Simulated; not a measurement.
**InAgS₂: a faulty run and its cure**

Someone meant to compute InAgS₂ with PBE, plane waves and PAW and wrote this input.

```yaml
crystal:
  lattice:
    - [1.8799455725, 1.0853870823, 6.4547556852]
    - [-1.8799455725, 1.0853870823, 6.4547556852]
    - [0.0, -2.1707741647, 6.4547556852]
  atoms:
    - { symbol: In, position: [0.0, 0.0, 0.0] }
    - { symbol: Ag, position: [0.5, 0.5, 0.5] }
    - { symbol: S, position: [0.735, 0.735, 0.735] }
    - { symbol: S, position: [0.265, 0.265, 0.265] }
basis:
  ecutwfc: 420
kpoints:
  mp_grid: { grid: [9, 9, 9] }
hamiltonian:
  xc: pbe
scf:
  occupations: { method: gaussian, width: 0.02 }
output:
  forces: true
  stress: true
  eigenvalues: true
magnetization:
  spin_orbit: true
```

The program printed:

```text
Error: inconsistent input (magnetization.spin_orbit, magnetization.noncollinear): true requires noncollinear: true — spin–orbit coupling acts on 2-spinor wavefunctions; set both flags
```

**Question.** What is wrong, and how is it cured?

**Answer.** The fault is spin-orbit coupling without non-collinear spin. The coupling acts on two-component spinors. The cure is the spin-orbit key removed, as no coupling was intended (to keep it, non-collinear spin must be switched on).

Fix:

```diff
-magnetization:
-  spin_orbit: true
```

With the mended input the run converges and gives a largest force of 1.901 eV/Å, a pressure of 7.17 GPa.